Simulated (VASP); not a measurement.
# Results of a VASP single-point calculation on TlBr (database structure)

POSCAR

```
Tl Br
 1.0000000000000000
    -0.0000000000000000    3.3016900214661993    3.3016900214661993
     3.3016900214661993   -0.0000000000000000    3.3016900214661993
     3.3016900214661993    3.3016900214661993   -0.0000000000000000
 Tl  Br
   1   1
Cartesian
  0.0000000000000000 -0.0000000000000000  0.0000000000000000
  3.3016900214661993  3.3016900214661993  3.3016900214661993
```

```yaml
gap_between_bands_v_and_c: 2.05 eV
least_direct_gap: 2.05 eV
```

Band v is the last that the valence electrons fill when counted band by band, and c is the next. Levels in eV from the top of v:

```
point    v−1      v     c   c+1
    Γ  -1.79  -1.79  6.23  6.23
    X  -2.34  -2.34  5.25  5.75
    K  -2.08  -1.45  4.11  5.09
    L  -1.61   0.00  2.05  4.07
    W  -2.79  -0.92  3.83  5.04
```

Question: Which of these levels of theory gave these results?
A. PBE0
B. PBE
C. r²SCAN
D. PBEsol
E. HSE06
F. PBE with spin–orbit coupling
G. LDA

Answer: B.

The INCAR was:

```
SIGMA = 0.02
LREAL = .FALSE.
LWAVE = .FALSE.
NBANDS = 17
PREC = Accurate
NSW = 0
IBRION = -1
NELM = 120
ISMEAR = -1
ISIF = 2
LASPH = .TRUE.
ENCUT = 520
GGA = PE
EDIFF = 1E-7
LCHARG = .FALSE.
```

Time and hardware: the PBE single point behind this (2 atoms in its input) took 23 s of wall time on one MPI rank of Intel Xeon Platinum 8488C. The command was `mpirun -np 1 vasp_std`. The host was shared, so the time is rough.
